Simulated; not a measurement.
# CdO (P6_3mc): a series of runs

Runs on CdO. Level: PBE. Tasks: density of states, electric field gradients.

Everything below comes from runs of the program. Logs are shortened: lines on timing, memory, paths and dates and some standing lists are left out, and cuts for length are marked.

### Step 1. The crystal as given

The structure is hexagonal, space group P6_3mc (No. 186). Conventional cell: a = 3.644 Å, b = 3.644 Å, c = 5.728 Å, α = 90.00°, β = 90.00°, γ = 120.00°. Cd (site symmetry 3m) is surrounded by 4 O at 2.20 to 2.22 Å. Around O (site symmetry 3m) lie 4 Cd at 2.20 to 2.22 Å.

Measurements of this composition are mostly on another form, of space group No. 225.

### Step 2. Density of states, PBE

Input file input.yaml:

```yaml
crystal:
  lattice:
    - [3.6438946123, 0.0, 0.0]
    - [-1.8219473062, 3.155705303, 0.0]
    - [0.0, 0.0, 5.72849411]
  atoms:
    - { symbol: Cd, position: [0.3333333333, 0.6666666667, 0.99866152] }
    - { symbol: Cd, position: [0.6666666667, 0.3333333333, 0.49866152] }
    - { symbol: O, position: [0.3333333333, 0.6666666667, 0.38623848] }
    - { symbol: O, position: [0.6666666667, 0.3333333333, 0.88623848] }
kpoints:
  mp_grid: { grid: [8, 8, 5] }
scf:
  occupations: { method: fermi_dirac, width: 0.05 }
hamiltonian:
  xc: pbe
  pseudopotentials: { kind: all_electron, datasets: crystal }
output:
  forces: true
  stress: true
  eigenvalues: true
  dos: { projected: false, de: 0.1, e_range: [-10, 8] }
  elf: true
  volumetric_format: npy
```

Potentials or basis: all-electron PAW datasets made for the crystal.

Launch:

```console
$ dft run input.yaml --threads 2 --pin off --max-ram 6144MiB --backend cpu --events-out ev --progress --plain --runs-dir out
```

Standard output:

```text
Warning: RAYON_NUM_THREADS=2 ignored (pool sized by the plan → 2); use --threads N
hamiltonian.pseudopotentials.datasets: crystal makes datasets for this crystal and solves the spheres of its atoms anew in each pass: cutoff 380.0 eV, the density's 1520.0 eV; for an error of 0.50 meV an atom under PBE, 2.0 meV for the cell; an energy difference from a run of another recipe may be off by several times the error for the cell, under r2SCAN by more, where some 0.1 meV an atom stays at smaller errors; O in spheres of 0.995 Å, 6 of its electrons in bands; Cd in spheres of 1.196 Å, 12 of its electrons in bands, 8 on its site; only band paths and densities of states list, in semicore columns, the levels of the semicore shells that are solved separately: 4s of Cd, 4p of Cd
Engine: dft, aarch64-unknown-linux-gnu
Pseudopotentials: kind: all_electron
Pseudopotential: Cd, paw, valence charge 20, recommended cutoff 380 eV (normal), crystal/all_electron/pbe/scalar/gaussian/Cd, Koelling and Harmon's equation, gaussian nucleus
Pseudopotential: O, paw, valence charge 6, recommended cutoff 380 eV (normal), crystal/all_electron/pbe/scalar/gaussian/O, Koelling and Harmon's equation, gaussian nucleus
Functional definition: PBE
  parameter kappa = 0.804
  parameter beta = 0.06672455060314922
  exchange = pbe_x(kappa = kappa, mu = beta*pi^2/3)
  correlation = pbe_c(beta = beta)
Crystal: 4 atoms, lattice volume = 65.872 Å³
Basis set: ecut = 380 eV, 1093 PW (Γ), exchange–correlation on 48×48×80 points (8 copies of the dense FFT grid, shifted against one another)
Bands: 22, of which v1, the nominal top of the filled ones, is band 18 counted from 1 (17 counted from 0)
Symmetry: 12 space group operations
Space group: P63mc (ITA 186), of the structure as read, at distance tolerance 4.0e-5 Å
k-points: 30 of 320 (time reversal used)
Non-local potential: Cd, projectors of the file, l = 0: 1, l = 1: 1, l = 2: 2
Non-local potential: O, projectors of the file, l = 0: 1, l = 1: 2
PAW form: soft (Blöchl's): semilocal exchange-correlation on the pseudo side does not see the compensation charge
PAW one-centre angular grid: Cd, 590 points (default); XC on its mesh's 1823 points in the sphere
PAW one-centre angular grid: O, 110 points (default); XC on its mesh's 1943 points in the sphere
Initial density: superposition of atomic densities (neutral atoms: chi_scale 0, normalization atom)
Initial wavefunctions: pseudopotential atomic-orbital guess
Functional: x = pbe(κ = 0.804, μ = 0.2195149727645171), c = pbe(β = 0.06672455060314922)
iter 1 solved again at ethr=4.34e-2 eV; its pass at ethr=1.00e-1 eV (dr2=1.56e1 eV) is discarded
SCF iter   1: F=—  HF=-308570.638248 eV  |F-HF|=—  |Δ(HF+E_count)|=         —  Δρ=1.44e-1  dr2=1.57e1  ethr=4.34e-2  ⟨swp⟩=2.0  Hψ=3293  notcnv=0
preconditioner: auto → Resta (q_TF=auto, 2.467 Å⁻¹)  ε∞=6.2  [insulator: Δε(μ)=1.595 eV  Ē_g=12.095 eV  σ=0.050 eV  W_gap=1.00  n_scr=22 (ndim 8)  ℏωp=27.5 eV  f_vac=0.006  D(μ)=0.00/eV (n_scr^D=0)  ε∞_Penn≈6.2]
iter 2 solved again at ethr=1.95e-3 eV; its pass at ethr=4.34e-2 eV (dr2=7.03e-1 eV) is discarded
SCF iter   2: F=—  HF=-308566.976922 eV  |F-HF|=—  |Δ(HF+E_count)|=    3.66e0  Δρ=5.02e-2  dr2=7.08e-1  ethr=1.95e-3  ⟨swp⟩=2.5  Hψ=2932  notcnv=0  defer=5
SCF iter   3: F=—  HF=-308566.784065 eV  |F-HF|=—  |Δ(HF+E_count)|=   1.93e-1  Δρ=2.32e-2  dr2=3.13e-1  ethr=1.95e-3  ⟨swp⟩=3.1  Hψ=1441  notcnv=0  defer=2
SCF iter   4: F=—  HF=-308566.718772 eV  |F-HF|=—  |Δ(HF+E_count)|=   6.53e-2  Δρ=6.40e-3  dr2=1.58e-2  ethr=8.69e-4  ⟨swp⟩=2.3  Hψ=1630  notcnv=0  defer=2
SCF iter   5: F=—  HF=-308566.723260 eV  |F-HF|=—  |Δ(HF+E_count)|=   4.49e-3  Δρ=1.65e-3  dr2=1.64e-3  ethr=4.38e-5  ⟨swp⟩=3.1  Hψ=1595  notcnv=0  defer=1
SCF iter   6: F=—  HF=-308566.725138 eV  |F-HF|=—  |Δ(HF+E_count)|=   1.88e-3  Δρ=7.56e-4  dr2=5.21e-4  ethr=4.56e-6  ⟨swp⟩=3.0  Hψ=1590  notcnv=0  defer=1
SCF iter   7: F=—  HF=-308566.725364 eV  |F-HF|=—  |Δ(HF+E_count)|=   2.26e-4  Δρ=3.66e-4  dr2=1.11e-4  ethr=1.45e-6  ⟨swp⟩=2.8  Hψ=1271  notcnv=0  defer=1
SCF iter   8: F=—  HF=-308566.725493 eV  |F-HF|=—  |Δ(HF+E_count)|=   1.29e-4  Δρ=6.79e-5  dr2=4.24e-6  ethr=3.10e-7  ⟨swp⟩=3.0  Hψ=1511  notcnv=0
SCF iter   9: F=—  HF=-308566.725367 eV  |F-HF|=—  |Δ(HF+E_count)|=   1.26e-4  Δρ=3.04e-5  dr2=4.66e-7  ethr=1.18e-8  ⟨swp⟩=3.0  Hψ=1519  notcnv=0  defer=1
SCF iter  10: F=-308566.725367 eV  HF=-308566.725367 eV  |F-HF|=7.39e-9  |Δ(HF+E_count)|=   1.93e-7  Δρ=5.70e-6  dr2=1.81e-8  ethr=1.29e-9  ⟨swp⟩=3.0  Hψ=1438  notcnv=0
SCF 1 converged in 10 iterations: F = -308566.725366 eV  dr2 = 1.81e-8
  Residual-converged pass: ⟨swp⟩=3.0  Hψ=1629  notcnv=0  max |occ|·‖R‖ = 6.5e-6 eV (tolerance 6.7e-6 eV)  dr2=1.84e-8  dr2_onsite=6.77e-9  max |Δocc| = 1.9e-11
SCF converged after 10 iterations
Free energy (F): -308566.725366 eV
Harris-Foulkes:  -308566.725366 eV  (|F-HF|=7.39e-9)
Internal energy: -308566.724124 eV  (E = F + TS)
E sigma→0 (E₀):  -308566.724745 eV
Entropy (-TS):   -0.001242 eV (-0.311 meV/atom)
Past the cutoff: the bands carry plane waves up to 1.75 times it, of which those up to 1.5 times it add -0.000214 eV an atom, each by itself; the spheres take 0.000201 eV an atom off the energy for waves past 1.75 times it
By the cutoff:   a pressure is off by up to 0.007 GPa (1.2 times the spheres' own share and the shells' term, over an atom's volume, and 0.004 GPa: a bound that held against runs at twice the plane waves)
Past the cutoffs: a stress includes 0.0023 GPa for waves and charges beyond them, in addition to the slope of what the spheres take
In the spheres:  the bands' charges fall short by 3.7e-7 e at most (sound up to 1e-3), those of shells solved beside the bands by 2.5e-7 e (sound up to 5e-4)
Fermi energy:    9.561169 eV
--- Per-component energies (eV) ---
  E_band       = 127.334713
  E_kinetic    = 702.246101
  E_local      = -7087.050845  (includes V_loc(G=0)·N_el)
  E_nonlocal   = 558.524101
  E_hartree    = 3409.244291
  E_xc         = -294.062176
  E_vxc        = -340.227005  (∫ρ·V_xc dr)
  E_paw        = -312506.933678  (= ΣΔE_a)
  E_vpaw       = -13370.699471  (= ΣTr[D̂ρ^β])
  E_ewald      = -6194.743158
  E_smearing   = -0.001242  (= −TS)
  E_closure    = 12846.051239  (closes the sum)
  Σ components = -308566.725366   (vs F -308566.725366, Δ=0.00e0)
  The terms above E_closure are by the made datasets' own strengths, without shells solved beside the bands.
--- Forces (eV/Å), atoms counted from 1 ---
  atom   1  Cd     0.00000000    -0.00000000    -0.00720006
  atom   2  Cd     0.00000000     0.00000000    -0.00720006
  atom   3  O      0.00000000     0.00000000     0.00721324
  atom   4  O     -0.00000000    -0.00000000     0.00721324
  max |Σ_I F_I| component: 2.64e-5 eV/Å
--- Stress (GPa, compression-positive) ---
        2.624938       0.000000       0.000000
        0.000000       2.624938      -0.000000
        0.000000       0.000000       2.559379
  P = ⅓ Tr σ = 2.6031 GPa (26.031 kbar)
  It holds what live shells' own plane waves past their cutoff add
--- Band table (eV; the first three rows and the last of 30) ---
  k-point 0: bands = ["-7.3309", "-7.0429", "2.5147", "2.5147", "2.6024", "2.6730", "2.6730", "3.2600", "3.2600", "3.5103", "3.5103", "3.6759", "5.5723", "8.8516", "8.8516", "9.2799", "9.4002", "9.4850", "9.4850", "13.5305"]
  k-point 1: bands = ["-7.3011", "-7.0678", "2.5201", "2.5201", "2.6144", "2.6481", "2.6481", "3.2934", "3.2934", "3.3784", "3.4961", "3.4961", "6.0329", "8.5339", "8.9133", "8.9133", "9.4261", "9.4261", "10.2583", "13.1517"]
  k-point 2: bands = ["-7.2252", "-7.1359", "2.5444", "2.5444", "2.5933", "2.5933", "2.7000", "2.9513", "3.3710", "3.3710", "3.4485", "3.4485", "6.8971", "7.7513", "9.0738", "9.0738", "9.2699", "9.2699", "11.2793", "12.3008"]
  k-point 29: bands = ["-6.9989", "-6.9876", "2.7460", "2.8076", "2.8355", "3.0282", "3.2250", "3.2382", "3.3764", "3.3801", "3.8424", "3.8606", "6.0826", "6.1618", "7.1875", "7.6532", "8.4279", "8.5821", "15.3339", "15.7679"]
```

Run time: 10 s. Hardware: 2 threads of Arm Neoverse V2, shared host; peak memory 0.65 GiB.

What came out:

| Item | Value |
| --- | --- |
| Free energy | -308566.7254 eV |
| Pressure | 2.6 GPa |
| Largest force | 0.007 eV/Å |
| Band gap on the k mesh | none (metal or under the smearing width) |

Forces on the atoms (eV/Å):
```
Cd   0.000  0.000 -0.007
Cd   0.000  0.000 -0.007
O    0.000  0.000  0.007
O    0.000  0.000  0.007
```

States per cell in windows of 1 eV (zero at the Fermi level; states under -8 eV left out):
```tsv
from (eV)	total
-8.0	0.00
-7.0	16.53
-6.0	3.47
-5.0	0.00
-4.0	2.53
-3.0	1.91
-2.0	4.01
-1.0	3.54
0.0	0.03
1.0	0.20
2.0	0.40
3.0	0.71
4.0	1.12
5.0	1.05
6.0	1.30
7.0	2.36
```

Caveat: the program warned that the printed levels may be off, so bands, gaps and densities of states are rough.

### Step 3. Electric field gradients, PBE

input.yaml: that of step 2 with these lines changed.

```diff
@@ -21,4 +21,2 @@
   eigenvalues: true
-  dos: { projected: false, de: 0.1, e_range: [-10, 8] }
-  elf: true
-  volumetric_format: npy
+  efg: {}
```

Potentials or basis: all-electron PAW datasets made for the crystal.

Launch:

```console
$ dft run input.yaml --threads 2 --pin off --max-ram 6144MiB --backend cpu --events-out ev --progress --plain --runs-dir out
```

Standard output:

```text
Warning: RAYON_NUM_THREADS=2 ignored (pool sized by the plan → 2); use --threads N
hamiltonian.pseudopotentials.datasets: crystal makes datasets for this crystal and solves the spheres of its atoms anew in each pass: cutoff 380.0 eV, the density's 1520.0 eV; for an error of 0.50 meV an atom under PBE, 2.0 meV for the cell; an energy difference from a run of another recipe may be off by several times the error for the cell, under r2SCAN by more, where some 0.1 meV an atom stays at smaller errors; O in spheres of 0.995 Å, 6 of its electrons in bands; Cd in spheres of 1.196 Å, 12 of its electrons in bands, 8 on its site; only band paths and densities of states list, in semicore columns, the levels of the semicore shells that are solved separately: 4s of Cd, 4p of Cd
Cd: output.efg is read without spin–orbit coupling, which moves field gradients at and beside such atoms by some per cent and up to a factor of two; PAW files take it under magnetization.noncollinear and magnetization.spin_orbit
Engine: dft, aarch64-unknown-linux-gnu
Pseudopotentials: kind: all_electron
Pseudopotential: Cd, paw, valence charge 20, recommended cutoff 380 eV (normal), crystal/all_electron/pbe/scalar/gaussian/Cd, Koelling and Harmon's equation, gaussian nucleus
Pseudopotential: O, paw, valence charge 6, recommended cutoff 380 eV (normal), crystal/all_electron/pbe/scalar/gaussian/O, Koelling and Harmon's equation, gaussian nucleus
Functional definition: PBE
  parameter kappa = 0.804
  parameter beta = 0.06672455060314922
  exchange = pbe_x(kappa = kappa, mu = beta*pi^2/3)
  correlation = pbe_c(beta = beta)
Crystal: 4 atoms, lattice volume = 65.872 Å³
Basis set: ecut = 380 eV, 1093 PW (Γ), exchange–correlation on 48×48×80 points (8 copies of the dense FFT grid, shifted against one another)
Bands: 22, of which v1, the nominal top of the filled ones, is band 18 counted from 1 (17 counted from 0)
Symmetry: 12 space group operations
Space group: P63mc (ITA 186), of the structure as read, at distance tolerance 4.0e-5 Å
k-points: 30 of 320 (time reversal used)
Non-local potential: Cd, projectors of the file, l = 0: 1, l = 1: 1, l = 2: 2
Non-local potential: O, projectors of the file, l = 0: 1, l = 1: 2
PAW form: soft (Blöchl's): semilocal exchange-correlation on the pseudo side does not see the compensation charge
PAW one-centre angular grid: Cd, 590 points (default); XC on its mesh's 1823 points in the sphere
PAW one-centre angular grid: O, 110 points (default); XC on its mesh's 1943 points in the sphere
Initial density: superposition of atomic densities (neutral atoms: chi_scale 0, normalization atom)
Initial wavefunctions: pseudopotential atomic-orbital guess
Functional: x = pbe(κ = 0.804, μ = 0.2195149727645171), c = pbe(β = 0.06672455060314922)
iter 1 solved again at ethr=4.34e-2 eV; its pass at ethr=1.00e-1 eV (dr2=1.56e1 eV) is discarded
SCF iter   1: F=—  HF=-308570.638248 eV  |F-HF|=—  |Δ(HF+E_count)|=         —  Δρ=1.44e-1  dr2=1.57e1  ethr=4.34e-2  ⟨swp⟩=2.0  Hψ=3293  notcnv=0
preconditioner: auto → Resta (q_TF=auto, 2.467 Å⁻¹)  ε∞=6.2  [insulator: Δε(μ)=1.595 eV  Ē_g=12.095 eV  σ=0.050 eV  W_gap=1.00  n_scr=22 (ndim 8)  ℏωp=27.5 eV  f_vac=0.006  D(μ)=0.00/eV (n_scr^D=0)  ε∞_Penn≈6.2]
iter 2 solved again at ethr=1.95e-3 eV; its pass at ethr=4.34e-2 eV (dr2=7.03e-1 eV) is discarded
SCF iter   2: F=—  HF=-308566.976922 eV  |F-HF|=—  |Δ(HF+E_count)|=    3.66e0  Δρ=5.02e-2  dr2=7.08e-1  ethr=1.95e-3  ⟨swp⟩=2.5  Hψ=2932  notcnv=0  defer=5
SCF iter   3: F=—  HF=-308566.784065 eV  |F-HF|=—  |Δ(HF+E_count)|=   1.93e-1  Δρ=2.32e-2  dr2=3.13e-1  ethr=1.95e-3  ⟨swp⟩=3.1  Hψ=1441  notcnv=0  defer=2
SCF iter   4: F=—  HF=-308566.718772 eV  |F-HF|=—  |Δ(HF+E_count)|=   6.53e-2  Δρ=6.40e-3  dr2=1.58e-2  ethr=8.69e-4  ⟨swp⟩=2.3  Hψ=1630  notcnv=0  defer=2
SCF iter   5: F=—  HF=-308566.723260 eV  |F-HF|=—  |Δ(HF+E_count)|=   4.49e-3  Δρ=1.65e-3  dr2=1.64e-3  ethr=4.38e-5  ⟨swp⟩=3.1  Hψ=1595  notcnv=0  defer=1
SCF iter   6: F=—  HF=-308566.725138 eV  |F-HF|=—  |Δ(HF+E_count)|=   1.88e-3  Δρ=7.56e-4  dr2=5.21e-4  ethr=4.56e-6  ⟨swp⟩=3.0  Hψ=1590  notcnv=0  defer=1
SCF iter   7: F=—  HF=-308566.725364 eV  |F-HF|=—  |Δ(HF+E_count)|=   2.26e-4  Δρ=3.66e-4  dr2=1.11e-4  ethr=1.45e-6  ⟨swp⟩=2.8  Hψ=1271  notcnv=0  defer=1
SCF iter   8: F=—  HF=-308566.725493 eV  |F-HF|=—  |Δ(HF+E_count)|=   1.29e-4  Δρ=6.79e-5  dr2=4.24e-6  ethr=3.10e-7  ⟨swp⟩=3.0  Hψ=1511  notcnv=0
SCF iter   9: F=—  HF=-308566.725367 eV  |F-HF|=—  |Δ(HF+E_count)|=   1.26e-4  Δρ=3.04e-5  dr2=4.66e-7  ethr=1.18e-8  ⟨swp⟩=3.0  Hψ=1519  notcnv=0  defer=1
SCF iter  10: F=-308566.725367 eV  HF=-308566.725367 eV  |F-HF|=7.39e-9  |Δ(HF+E_count)|=   1.93e-7  Δρ=5.70e-6  dr2=1.81e-8  ethr=1.29e-9  ⟨swp⟩=3.0  Hψ=1438  notcnv=0
SCF 1 converged in 10 iterations: F = -308566.725366 eV  dr2 = 1.81e-8
  Residual-converged pass: ⟨swp⟩=3.0  Hψ=1629  notcnv=0  max |occ|·‖R‖ = 6.5e-6 eV (tolerance 6.7e-6 eV)  dr2=1.84e-8  dr2_onsite=6.77e-9  max |Δocc| = 1.9e-11
SCF converged after 10 iterations
Free energy (F): -308566.725366 eV
Harris-Foulkes:  -308566.725366 eV  (|F-HF|=7.39e-9)
Internal energy: -308566.724124 eV  (E = F + TS)
E sigma→0 (E₀):  -308566.724745 eV
Entropy (-TS):   -0.001242 eV (-0.311 meV/atom)
Past the cutoff: the bands carry plane waves up to 1.75 times it, of which those up to 1.5 times it add -0.000214 eV an atom, each by itself; the spheres take 0.000201 eV an atom off the energy for waves past 1.75 times it
By the cutoff:   a pressure is off by up to 0.007 GPa (1.2 times the spheres' own share and the shells' term, over an atom's volume, and 0.004 GPa: a bound that held against runs at twice the plane waves)
Past the cutoffs: a stress includes 0.0023 GPa for waves and charges beyond them, in addition to the slope of what the spheres take
In the spheres:  the bands' charges fall short by 3.7e-7 e at most (sound up to 1e-3), those of shells solved beside the bands by 2.5e-7 e (sound up to 5e-4)
Fermi energy:    9.561169 eV
--- Per-component energies (eV) ---
  E_band       = 127.334713
  E_kinetic    = 702.246101
  E_local      = -7087.050845  (includes V_loc(G=0)·N_el)
  E_nonlocal   = 558.524101
  E_hartree    = 3409.244291
  E_xc         = -294.062176
  E_vxc        = -340.227005  (∫ρ·V_xc dr)
  E_paw        = -312506.933678  (= ΣΔE_a)
  E_vpaw       = -13370.699471  (= ΣTr[D̂ρ^β])
  E_ewald      = -6194.743158
  E_smearing   = -0.001242  (= −TS)
  E_closure    = 12846.051239  (closes the sum)
  Σ components = -308566.725366   (vs F -308566.725366, Δ=0.00e0)
  The terms above E_closure are by the made datasets' own strengths, without shells solved beside the bands.
--- Forces (eV/Å), atoms counted from 1 ---
  atom   1  Cd     0.00000000    -0.00000000    -0.00720006
  atom   2  Cd     0.00000000     0.00000000    -0.00720006
  atom   3  O      0.00000000     0.00000000     0.00721324
  atom   4  O     -0.00000000    -0.00000000     0.00721324
  max |Σ_I F_I| component: 2.64e-5 eV/Å
--- Stress (GPa, compression-positive) ---
        2.624938       0.000000       0.000000
        0.000000       2.624938      -0.000000
        0.000000       0.000000       2.559379
  P = ⅓ Tr σ = 2.6031 GPa (26.031 kbar)
  It holds what live shells' own plane waves past their cutoff add
--- PAW observables at the nuclei: V_zz in 10²¹ V/m², potentials from the cell's mean, atoms counted from 1 ---
  atom   1  Cd V_zz =    +1.793987   η = 0.0000   by run symmetry: allowed
            electrostatic potential = -7706.972965 V   contact ρ = 1035856.566387 e/Å³
  atom   2  Cd V_zz =    +1.793987   η = 0.0000   by run symmetry: allowed
            electrostatic potential = -7706.972965 V   contact ρ = 1035856.566387 e/Å³
  atom   3  O  V_zz =    -0.693663   η = 0.0000   by run symmetry: allowed
            electrostatic potential = -624.742863 V   contact ρ = 2159.337245 e/Å³
  atom   4  O  V_zz =    -0.693663   η = 0.0000   by run symmetry: allowed
            electrostatic potential = -624.742863 V   contact ρ = 2159.337245 e/Å³
--- Band table (eV; the first three rows and the last of 30) ---
  k-point 0: bands = ["-7.3309", "-7.0429", "2.5147", "2.5147", "2.6024", "2.6730", "2.6730", "3.2600", "3.2600", "3.5103", "3.5103", "3.6759", "5.5723", "8.8516", "8.8516", "9.2799", "9.4002", "9.4850", "9.4850", "13.5305"]
  k-point 1: bands = ["-7.3011", "-7.0678", "2.5201", "2.5201", "2.6144", "2.6481", "2.6481", "3.2934", "3.2934", "3.3784", "3.4961", "3.4961", "6.0329", "8.5339", "8.9133", "8.9133", "9.4261", "9.4261", "10.2583", "13.1517"]
  k-point 2: bands = ["-7.2252", "-7.1359", "2.5444", "2.5444", "2.5933", "2.5933", "2.7000", "2.9513", "3.3710", "3.3710", "3.4485", "3.4485", "6.8971", "7.7513", "9.0738", "9.0738", "9.2699", "9.2699", "11.2793", "12.3008"]
  k-point 29: bands = ["-6.9989", "-6.9876", "2.7460", "2.8076", "2.8355", "3.0282", "3.2250", "3.2382", "3.3764", "3.3801", "3.8424", "3.8606", "6.0826", "6.1618", "7.1875", "7.6532", "8.4279", "8.5821", "15.3339", "15.7679"]
```

Run time: 11 s. Hardware: 2 threads of Arm Neoverse V2, shared host; peak memory 0.65 GiB.

Results:

```yaml
Free_energy: -308566.7254 eV
Pressure: 2.6 GPa
Largest_force: 0.007 eV/Å
Band_gap_on_the_k_mesh: none (metal or under the smearing width)
```

Forces in eV/Å, atoms in the order of the input:
```
Cd   0.000  0.000 -0.007
Cd   0.000  0.000 -0.007
O    0.000  0.000  0.007
O    0.000  0.000  0.007
```

Levels at points of the mesh, in eV from the Fermi level:
| k point | band 15 | band 16 | band 17 | band 18 | band 19 | band 20 |
| --- | --- | --- | --- | --- | --- | --- |
| (0.00, 0.00, 0.00) | -0.71 | -0.28 | -0.16 | -0.08 | -0.08 | 3.97 |
| (0.00, -0.50, 0.00) | -2.33 | -1.89 | -1.04 | -0.82 | 4.29 | 5.66 |

(Part 1 of 2 ends here.)
